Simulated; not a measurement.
SCF log, NiHg

System: NiHg, an experimental structure (space group P4/mmm, primitive cell doubled); the cell holds 4 atoms. The computed pressure is over 10 GPa in size, so the cell is far from the computed equilibrium volume. Source: COD entry 7221171, which need not be the ambient phase.

The calculation used DFT, PBE, PAW, plane waves, scalar-relativistic.

Input:

```yaml
crystal:
  lattice:
    - [2.985, 0.0, 0.0]
    - [0.0, 2.985, 0.0]
    - [0.0, 0.0, 6.28]
  atoms:
    - { symbol: Ni, position: [0.5, 0.5, 0.25], spin: 2.0, spin_axis: [0.135, 1.935, -0.488] }
    - { symbol: Ni, position: [0.5, 0.5, 0.75], spin: 2.0, spin_axis: [-1.49, -0.591, -1.196] }
    - { symbol: Hg, position: [0.0, 0.0, 0.0] }
    - { symbol: Hg, position: [0.0, 0.0, 0.5] }
hamiltonian:
  xc: pbe
  pseudopotentials: { kind: paw }
  noncollinear_xc: locally_collinear
basis:
  ecutwfc: 420
kpoints:
  mp_grid: { grid: [6, 6, 3] }
scf:
  occupations: { method: fermi_dirac, width: 0.05 }
  lower_state_search: "off"
  max_iter: 150
  mixing: { preconditioner: ldos }
output:
  forces: true
  stress: true
magnetization:
  noncollinear: true
```

Launched as:
```sh
dft run input.yaml --threads 4 --pin off --max-ram 9216MiB --backend cpu --events-out ev --progress --plain --runs-dir out
```

What the program printed (shortened):

```
Pseudopotentials: kind: paw
Pseudopotential: Ni, paw, valence charge 18, recommended cutoff 420 eV (normal), Ni.paw
Pseudopotential: Hg, paw, valence charge 20, recommended cutoff 420 eV (normal), Hg.paw
Functional definition: PBE
Crystal: 4 atoms, lattice volume = 55.956 Å³
Basis set: ecut = 420 eV, 1065 PW (Γ), exchange–correlation on 40×40×90 points (8 copies of the dense FFT grid, shifted against one another)
Bands: 92, of which v1, the nominal top of the filled ones, is band 76 counted from 1 (75 counted from 0)
Symmetry: 32 space group operations + 32 with time reversal
Moments: of one size on atoms that these operations exchange, one fixing the others by the rotation that the starting moments gave each, and all in one plane where the starting moments lie in one or along one axis (crystal.symmetry.detect: false holds none)
k-points: 20 of 108
Non-local potential: Ni, projectors of the file, l = 0: 3, l = 1: 2, l = 2: 3, l = 3: 1
Non-local potential: Hg, projectors of the file, l = 0: 3, l = 1: 2, l = 2: 2, l = 3: 1
Initial density: superposition of atomic densities (chi_scale 0.1, normalization cell)
Starting moments: Σ|m| = 4 μB on 2 of 4 sites
Initial wavefunctions: pseudopotential atomic-orbital guess
Functional: x = pbe(κ = 0.804, μ = 0.2195149727645171), c = pbe(β = 0.06672455060314922)
spin=Noncollinear: LDOS preconditioning applied to the charge; magnetization (m_x, m_y, m_z) channels mix plain (no charge-response kernel on spin).
SCF iter   1: F=—  HF=-39309.265169 eV  |F-HF|=—  |Δ(HF+E_count)|=         —  Δρ=2.56e-1  dr2=3.38e1  dr2_m=1.10e1  ethr=3.10e-3  |M|=2.73e-1 ∫|m|=5.88e-1 μB  |m|>n=0.0e0 m-floor=0.0e0 τ_xc=6.1e-4  β_m=0.30  ⟨swp⟩=4.5  Hψ=5520  notcnv=0  defer=56
SCF iter   2: F=—  HF=-39305.325750 eV  |F-HF|=—  |Δ(HF+E_count)|=    3.94e0  Δρ=1.10e-1  dr2=1.51e0  dr2_m=2.98e0  ethr=3.10e-3  |M|=6.12e-1 ∫|m|=1.14e0 μB  |m|>n=0.0e0 m-floor=0.0e0 τ_xc=4.5e-4  β_m=0.30  ⟨swp⟩=3.0  Hψ=3819  notcnv=0  defer=180
SCF iter   3: F=—  HF=-39305.047850 eV  |F-HF|=—  |Δ(HF+E_count)|=   2.78e-1  Δρ=9.28e-2  dr2=9.70e-1  dr2_m=2.12e0  ethr=1.98e-3  |M|=4.98e-1 ∫|m|=9.15e-1 μB  |m|>n=0.0e0 m-floor=0.0e0 τ_xc=3.2e-4  β_m=0.30  ⟨swp⟩=2.2  Hψ=2893  notcnv=0  defer=168
SCF iter   4: F=—  HF=-39304.983207 eV  |F-HF|=—  |Δ(HF+E_count)|=   6.46e-2  Δρ=6.67e-2  dr2=3.17e-2  dr2_m=1.08e0  ethr=1.28e-3  |M|=5.20e-1 ∫|m|=9.02e-1 μB  |m|>n=0.0e0 m-floor=0.0e0 τ_xc=2.9e-4  β_m=0.30  ⟨swp⟩=2.0  Hψ=2483  notcnv=0  defer=168
SCF iter   5: F=—  HF=-39305.044073 eV  |F-HF|=—  |Δ(HF+E_count)|=   6.09e-2  Δρ=5.54e-2  dr2=8.92e-3  dr2_m=7.43e-1  ethr=4.17e-5  |M|=4.61e-1 ∫|m|=7.82e-1 μB  |m|>n=0.0e0 m-floor=0.0e0 τ_xc=4.8e-4  β_m=0.30  ⟨swp⟩=2.0  Hψ=3473  notcnv=0  defer=168
SCF iter   6: F=—  HF=-39305.090288 eV  |F-HF|=—  |Δ(HF+E_count)|=   4.62e-2  Δρ=4.56e-2  dr2=1.37e-3  dr2_m=5.03e-1  ethr=1.17e-5  |M|=4.15e-1 ∫|m|=6.90e-1 μB  |m|>n=0.0e0 m-floor=0.0e0 τ_xc=1.2e-3  β_m=0.30  ⟨swp⟩=2.0  Hψ=2998  notcnv=0  defer=168
Mixer restart at iter 6: flushing history
[... 0 iterations left out ...]
SCF iter   7: F=—  HF=-39305.121949 eV  |F-HF|=—  |Δ(HF+E_count)|=   3.17e-2  Δρ=3.87e-2  dr2=3.00e-4  dr2_m=3.65e-1  ethr=1.81e-6  |M|=3.63e-1 ∫|m|=5.94e-1 μB  |m|>n=0.0e0 m-floor=0.0e0 τ_xc=9.1e-4  β_m=0.40  ⟨swp⟩=2.1  Hψ=3025  notcnv=0  defer=166
SCF iter   8: F=—  HF=-39305.189335 eV  |F-HF|=—  |Δ(HF+E_count)|=   6.74e-2  Δρ=1.57e-2  dr2=1.04e-2  dr2_m=5.95e-2  ethr=3.94e-7  |M|=1.78e-1 ∫|m|=2.75e-1 μB  |m|>n=0.0e0 m-floor=0.0e0 τ_xc=2.7e-4  β_m=0.52  ⟨swp⟩=3.5  Hψ=3846  notcnv=0  defer=166
SCF iter   9: F=—  HF=-39305.200297 eV  |F-HF|=—  |Δ(HF+E_count)|=   1.10e-2  Δρ=1.46e-3  dr2=3.32e-4  dr2_m=7.44e-4  ethr=3.94e-7  |M|=3.88e-2 ∫|m|=5.71e-2 μB  |m|>n=0.0e0 m-floor=0.0e0 τ_xc=8.8e-5  β_m=0.61  ⟨swp⟩=3.0  Hψ=4081  notcnv=0  defer=166
SCF iter  10: F=—  HF=-39305.200738 eV  |F-HF|=—  |Δ(HF+E_count)|=   4.41e-4  Δρ=1.07e-3  dr2=6.96e-6  dr2_m=3.96e-4  ethr=3.94e-7  |M|=3.09e-2 ∫|m|=4.20e-2 μB  |m|>n=0.0e0 m-floor=0.0e0 τ_xc=2.9e-5  β_m=0.70  ⟨swp⟩=2.0  Hψ=2553  notcnv=0  defer=166
SCF iter  11: F=—  HF=-39305.200985 eV  |F-HF|=—  |Δ(HF+E_count)|=   2.47e-4  Δρ=7.38e-4  dr2=7.06e-6  dr2_m=1.20e-4  ethr=9.15e-9  |M|=9.52e-3 ∫|m|=1.29e-2 μB  |m|>n=0.0e0 m-floor=0.0e0 τ_xc=1.3e-5  β_m=0.64  ⟨swp⟩=3.1  Hψ=3502  notcnv=0  defer=166
SCF iter  12: F=—  HF=-39305.201048 eV  |F-HF|=—  |Δ(HF+E_count)|=   6.30e-5  Δρ=1.86e-4  dr2=6.27e-6  dr2_m=7.69e-6  ethr=9.15e-9  |M|=1.61e-3 ∫|m|=2.92e-3 μB  |m|>n=0.0e0 m-floor=0.0e0 τ_xc=8.5e-7  β_m=0.80  ⟨swp⟩=2.0  Hψ=3134  notcnv=0  defer=166
SCF iter  13: F=—  HF=-39305.201054 eV  |F-HF|=—  |Δ(HF+E_count)|=   6.29e-6  Δρ=4.59e-5  dr2=1.47e-7  dr2_m=7.44e-7  ethr=8.25e-9  |M|=9.60e-4 ∫|m|=1.07e-3 μB  |m|>n=0.0e0 m-floor=0.0e0 τ_xc=3.3e-8  β_m=0.80  ⟨swp⟩=2.0  Hψ=2558  notcnv=0  defer=166
iter 14 did not close the SCF: its close was put off for a magnetic moment that had not settled (scf_convergence_deferred on its scf_iter line)
SCF iter  14: F=-39305.201055 eV  HF=-39305.201055 eV  |F-HF|=4.18e-8  |Δ(HF+E_count)|=   2.02e-7  Δρ=1.55e-5  dr2=6.27e-8  dr2_m=5.89e-8  ethr=1.32e-10  |M|=1.97e-4 ∫|m|=2.96e-4 μB  |m|>n=0.0e0 m-floor=0.0e0 τ_xc=1.2e-10  β_m=0.77  ⟨swp⟩=4.0  Hψ=6441  notcnv=0
iter 15 did not close the SCF: its close was put off for a magnetic moment that had not settled (scf_convergence_deferred on its scf_iter line)
SCF iter  15: F=-39305.201055 eV  HF=-39305.201055 eV  |F-HF|=2.01e-8  |Δ(HF+E_count)|=   6.64e-9  Δρ=1.08e-5  dr2=2.53e-8  dr2_m=2.51e-8  ethr=8.25e-11  |M|=8.39e-5 ∫|m|=1.91e-4 μB  |m|>n=0.0e0 m-floor=0.0e0 τ_xc=7.9e-11  β_m=0.63  ⟨swp⟩=2.0  Hψ=5629  notcnv=0
iter 16 did not close the SCF: its close was put off for a magnetic moment that had not settled (scf_convergence_deferred on its scf_iter line)
SCF iter  16: F=-39305.201055 eV  HF=-39305.201055 eV  |F-HF|=4.51e-10  |Δ(HF+E_count)|=   3.91e-9  Δρ=1.67e-6  dr2=8.29e-10  dr2_m=3.12e-10  ethr=3.32e-11  |M|=1.64e-5 ∫|m|=2.09e-5 μB  |m|>n=0.0e0 m-floor=0.0e0 τ_xc=7.2e-13  β_m=0.80  ⟨swp⟩=2.0  Hψ=5595  notcnv=0
SCF iter  17: F=-39305.201055 eV  HF=-39305.201055 eV  |F-HF|=0.00e0  |Δ(HF+E_count)|=  2.04e-10  Δρ=4.55e-7  dr2=5.33e-11  dr2_m=4.97e-11  ethr=1.09e-12  |M|=2.60e-6 ∫|m|=9.14e-6 μB  |m|>n=0.0e0 m-floor=0.0e0 τ_xc=1.5e-13  ⟨swp⟩=1.0  Hψ=4136  notcnv=0
WARN: the starting moments were not kept: the SCF closed with an absolute magnetisation of 9.1e-6 μB, where they sum to 4 μB in size (2 sites). That is at most 0.1 of that sum. Measured as dr2_m measures the in/out step, that magnetisation stands 6.2e-11 eV from none, at or under the dr2_threshold of 1.0e-7 eV: it is no larger than a step whose dr2_m would equal this threshold. The system may hold no moment; this SCF shows only that its start led to no more than that. [...]
SCF 1 converged in 17 iterations: F = -39305.201055 eV  dr2 = 5.33e-11
  greatest PAW one-centre occupation: 1.001 electrons in one spin orbital (limit 2), on the Ni atom at site 1 (counted from 0), in its partial waves of l = 1
SCF converged after 17 iterations
Stability not checked: this state was not tested for a lower state beside it, because this non-collinear magnet's GGA is evaluated by the locally collinear projection, under which the energy is not smooth in the magnetisation (locally_collinear_gga; see scf.lower_state_search)
Magnetization: |M| = 0.0000 μB,  M = (-0.0000, +0.0000, -0.0000) μB
Absolute magnetization: 0.0000 μB (∫|m|, with the PAW one-centre terms)
  site 0: m = (+0.0000, +0.0000, -0.0000) μB, |m| = 0.0000 μB  (R = 1.09 Å)
  site 1: m = (-0.0000, -0.0000, -0.0000) μB, |m| = 0.0000 μB  (R = 1.09 Å)
  site 2: m = (-0.0000, +0.0000, -0.0000) μB, |m| = 0.0000 μB  (R = 1.09 Å)
  site 3: m = (-0.0000, +0.0000, -0.0000) μB, |m| = 0.0000 μB  (R = 1.09 Å)
Free energy (F): -39305.201055 eV
Harris-Foulkes:  -39305.201055 eV  (|F-HF|=0.00e0)
Internal energy: -39305.178199 eV  (E = F + TS)
E sigma→0 (E₀):  -39305.189627 eV
Entropy (-TS):   -0.022856 eV (-5.714 meV/atom)
Fermi energy:    20.804279 eV
--- Per-component energies (eV) ---
  E_band       = -1032.869054
  E_kinetic    = 1785.328579
  E_local      = -10984.982194  (includes V_loc(G=0)·N_el)
  E_nonlocal   = 1431.208914
  E_hartree    = 4721.547024
  E_xc         = -614.139183
  E_vxc        = -748.615487  (∫ρ·V_xc dr)
  E_paw        = -23162.215466  (= ΣΔE_a)
  E_vpaw       = -1958.906313  (= ΣTr[D̂ρ^β])
  E_aug_tail   = 0.002695  (compensation charges beyond the density's cutoff)
  E_ewald      = -12481.928568
  E_smearing   = -0.022856  (= −TS)
  E_closure    = 0.000000  (closes the sum)
  Σ components = -39305.201055   (vs F -39305.201055, Δ=0.00e0)
--- Forces (eV/Å), atoms counted from 1 ---
  atom   1  Ni    -0.00000000     0.00000000    -0.00000000
  atom   2  Ni     0.00000000    -0.00000000    -0.00000000
  atom   3  Hg     0.00000000    -0.00000000     0.00000000
  atom   4  Hg     0.00000000    -0.00000000     0.00000000
  max |Σ_I F_I| component: 6.66e-27 eV/Å
--- Stress (GPa, compression-positive) ---
       18.730058       0.000000       0.000000
       -0.000000      18.730058       0.000000
        0.000000       0.000000      16.956047
  P = ⅓ Tr σ = 18.1387 GPa (181.387 kbar)
```

The program warns that the starting moments weren't kept.

The run took 17 s on 4 threads of Arm Neoverse V1 (shared host), peak memory 0.66 GiB.
